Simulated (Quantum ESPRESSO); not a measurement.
# TaS2 (P-3m1) in Quantum ESPRESSO: equation of state, part 2 of 2

Quantum ESPRESSO 7.5.

## (7) Single point, PBE, 19.74 Å³/atom

Input file pw.in:

```
&CONTROL
  calculation = 'scf'
  prefix = 'pwscf'
  outdir = './tmp'
  pseudo_dir = './pseudo'
  tprnfor = .true.
  tstress = .true.
  disk_io = 'nowf'
/
&SYSTEM
  ibrav = 0
  nat = 3
  ntyp = 2
  ecutwfc = 55
  ecutrho = 440
  nbnd = 19
  occupations = 'smearing'
  smearing = 'fd'
  degauss = 0.00367493
/
&ELECTRONS
  conv_thr = 6d-10
  electron_maxstep = 120
  mixing_beta = 0.5
/
ATOMIC_SPECIES
Ta   180.9479 Ta_pbe_v1.uspp.F.UPF
S     32.0600 s_pbe_v1.4.uspp.F.UPF
CELL_PARAMETERS angstrom
   3.3940840028    0.0000000000    0.0000000000
  -1.6970420014    2.9393629690    0.0000000000
   0.0000000000    0.0000000000    5.9371141064
ATOMIC_POSITIONS crystal
Ta     0.0000000000    0.0000000000    0.0000000000
S      0.6666666667    0.3333333333    0.7500000000
S      0.3333333333    0.6666666667    0.2500000000
K_POINTS automatic
9 9 5 0 0 0
```

Potentials or basis: SSSP 1.3 efficiency PBE.

Started as:

```bash
> OMP_NUM_THREADS=1 pw.x -in pw.in > pw.out
```

pw.out:

```text
This program is part of the open-source Quantum ESPRESSO suite
     for quantum simulation of materials; please cite
[... 6 lines left out ...]
     using ibrav=0 with symmetry is DISCOURAGED, use correct ibrav instead

     Subspace diagonalization in iterative solution of the eigenvalue problem:
     a serial algorithm will be used

     G-vector sticks info
     --------------------
     sticks:   dense  smooth     PW     G-vecs:    dense   smooth      PW
     Sum        1261     625    187                62307    21965    3623

     Using Slab Decomposition

     bravais-lattice index     =            0
     lattice parameter (alat)  =       6.4139  a.u.
     unit-cell volume          =     399.7126 (a.u.)^3
     number of atoms/cell      =            3
     number of atomic types    =            2
     number of electrons       =        25.00
     number of Kohn-Sham states=           19
     kinetic-energy cutoff     =      55.0000  Ry
     charge density cutoff     =     440.0000  Ry
     scf convergence threshold =      6.0E-10
     mixing beta               =       0.5000
     number of iterations used =            8  plain     mixing
     Exchange-correlation=  SLA  PW   PBX  PBC
                           (   1   4   3   4   0   0   0)

     celldm(1)=   6.413889  celldm(2)=   0.000000  celldm(3)=   0.000000
     celldm(4)=   0.000000  celldm(5)=   0.000000  celldm(6)=   0.000000

     crystal axes: (cart. coord. in units of alat)
               a(1) = (   1.000000   0.000000   0.000000 )
               a(2) = (  -0.500000   0.866025   0.000000 )
               a(3) = (   0.000000   0.000000   1.749254 )

     reciprocal axes: (cart. coord. in units 2 pi/alat)
[... 111 lines left out ...]
     Self-consistent Calculation

     iteration #  1     ecut=    55.00 Ry     beta= 0.50
     Davidson diagonalization with overlap
     ethr =  1.00E-02,  avg # of iterations =  4.3

     Threshold (ethr) on eigenvalues was too large:
     Diagonalizing with lowered threshold

     Davidson diagonalization with overlap
     ethr =  5.60E-04,  avg # of iterations =  1.8

     negative rho (up, down):  9.706E-02 0.000E+00
[... 76 lines left out ...]
     iteration # 10     ecut=    55.00 Ry     beta= 0.50
     Davidson diagonalization with overlap
     ethr =  1.05E-11,  avg # of iterations =  3.6

     negative rho (up, down):  1.005E-01 0.000E+00

     End of self-consistent calculation

          k = 0.0000 0.0000 0.0000 (  2745 PWs)   bands (ev):

   -58.7971 -25.2248 -25.2227 -25.2227  -4.8097  -2.8868   3.3541   5.9825
     5.9825   8.7548   9.2603   9.2603  10.1590  10.1590  10.4158  14.0331
    14.0331  15.2352  15.3182
[... 291 lines left out ...]
   -58.7857 -25.4390 -25.3439 -25.1718  -2.9843  -2.7005   4.0301   4.7848
     5.6931   6.1638   6.5479   7.1274  10.6099  11.5666  12.4586  14.0140
    15.7996  16.4914  17.1893

     the Fermi energy is    10.1141 ev

!    total energy              =    -190.30422483 Ry
     estimated scf accuracy    <          2.0E-10 Ry
     smearing contrib. (-TS)   =      -0.00113243 Ry
     internal energy E=F+TS    =    -190.30309239 Ry

     The total energy is F=E-TS. E is the sum of the following terms:
     one-electron contribution =     -62.09569417 Ry
     hartree contribution      =      40.25195768 Ry
     xc contribution           =     -59.19285176 Ry
     ewald contribution        =    -109.26650414 Ry

     convergence has been achieved in  10 iterations

     negative rho (up, down):  1.005E-01 0.000E+00

     Forces acting on atoms (cartesian axes, Ry/au):

     atom    1 type  1   force =    -0.00000000    0.00000000    0.00000000
     atom    2 type  2   force =     0.00000000    0.00000000   -0.02246716
     atom    3 type  2   force =     0.00000000    0.00000000    0.02246716

     Total force =     0.031773     Total SCF correction =     0.000035

     Computing stress (Cartesian axis) and pressure

     negative rho (up, down):  1.005E-01 0.000E+00
          total   stress  (Ry/bohr**3)                   (kbar)     P=       33.34
   0.00012210   0.00000000  -0.00000000           17.96        0.00       -0.00
   0.00000000   0.00012210  -0.00000000            0.00       17.96       -0.00
  -0.00000000  -0.00000000   0.00043574           -0.00       -0.00       64.10

=------------------------------------------------------------------------------=
   JOB DONE.
=------------------------------------------------------------------------------=
```

What came out:

| Quantity | Value |
| --- | --- |
| Free energy | -2589.2209 eV |
| Pressure | 3.3 GPa |
| Largest force | 0.578 eV/Å |
| Band gap on the k mesh | none (metal or under the smearing width) |

Caveat: this functional lacks dispersion, which binds the layers, so the pressure and a relaxed spacing across them are unreliable.

## (8) Single point, PBE, 20.12 Å³/atom

Changes to pw.in since step 7:

```diff
@@ -29,5 +29,5 @@
 CELL_PARAMETERS angstrom
-   3.3940840028    0.0000000000    0.0000000000
-  -1.6970420014    2.9393629690    0.0000000000
-   0.0000000000    0.0000000000    5.9371141064
+   3.4157029551    0.0000000000    0.0000000000
+  -1.7078514776    2.9580855309    0.0000000000
+   0.0000000000    0.0000000000    5.9749311394
 ATOMIC_POSITIONS crystal
```

Started as:

```bash
> OMP_NUM_THREADS=1 pw.x -in pw.in > pw.out
```

Results (log left out):

```
Free energy            : -2589.2357 eV
Pressure               : 0.8 GPa
Largest force          : 0.282 eV/Å
Band gap on the k mesh : none (metal or under the smearing width)
```

Caveat: this functional lacks dispersion, which binds the layers, so the pressure and a relaxed spacing across them are unreliable.

## (9) Equation of state, PBE

Potentials or basis: SSSP 1.3 efficiency PBE.

No new run: the results of the series are fitted here.

Results:

```yaml
Equilibrium_volume: "20.26 Å³/atom (rough: see the caveat)"
Bulk_modulus_at_fixed_shape_and_positions: 123 GPa (rough)
```

Energy against volume, from the lowest point:
| volume (Å³/atom) | energy (meV/atom) |
| --- | --- |
| 17.845 | 136.68 |
| 18.225 | 93.55 |
| 18.605 | 59.64 |
| 18.984 | 34.07 |
| 19.364 | 16.07 |
| 19.744 | 4.92 |
| 20.123 | 0.00 |

Caveat: the minimum lies near or beyond the end of the volumes run; the cell was scaled at fixed shape and fractional positions, which overstates the stiffness of a crystal with free parameters, most of all of layers and chains; this functional lacks dispersion, which binds the layers, so the pressure and a relaxed spacing across them are unreliable.
